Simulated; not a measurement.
## LaP2Ru2: the effect of target pressure

LaP2Ru2:

```xyz
5
Lattice="-2.0127 2.0127 5.4756 2.0127 -2.0127 5.4756 2.0127 2.0127 -5.4756" Properties=species:S:1:pos:R:3 pbc="T T T"
La    0.0000    0.0000    0.0000
Ru    2.0127    0.0000    2.7378
Ru    0.0000    2.0127    2.7378
P     0.0000    0.0000    3.8867
P     0.0000    0.0000    7.0645
```

The cell is a database's computed one.

Alike in all runs:

- Program: an electronic-structure code
- Task: relaxation of cell and atoms
- Functional: PBEsol
- Potentials or basis: built-in PAW
- Cutoff: 420 eV (not typed: the program's choice for these potentials)
- k mesh: 9 × 9 × 9
- Occupations: fermi-dirac, width 0.05 eV
- Spin: no spin polarisation

Each run relaxes the cell or the atoms first.

| target pressure | relaxed volume (Å³/atom) |
| --- | --- |
| 0 GPa | ? |
| 2 GPa | 16.72 |
| 5 GPa | 16.04 |
| 10 GPa | 15.55 |
| 20 GPa | 14.83 |
| 30 GPa | 14.29 |

Q: What does the run with target pressure 0 GPa give?

A: Relaxed volume 17.07 Å³/atom.

Worked out: A parabola through the other rows of the relaxed volume, of slope -0.153 Å³/atom per GPa there, extrapolates to 16.89 Å³/atom, against the run's 17.07.

Caveats: the plane-wave basis is chosen anew once the cell has moved, so the energies of steps on either side of that aren't comparable; the PAW data sets come from PBE, with cores solved anew for the run's functional, which leaves a small shift of forces and pressure; the volume moved by over 15 % (some runs).

Timing: 6 timed runs behind this (PBEsol cell relaxation; inputs of 5 atoms) needed 85 s to 2 min of wall time each (median 96 s), on one thread of Intel Xeon at 2.3 GHz. Launch command: `dft run input.yaml --threads 1 --pin off --max-ram 3584MiB --backend cpu --events-out ev --progress --plain --runs-dir out`. The hosts were shared, and the program was a development build.
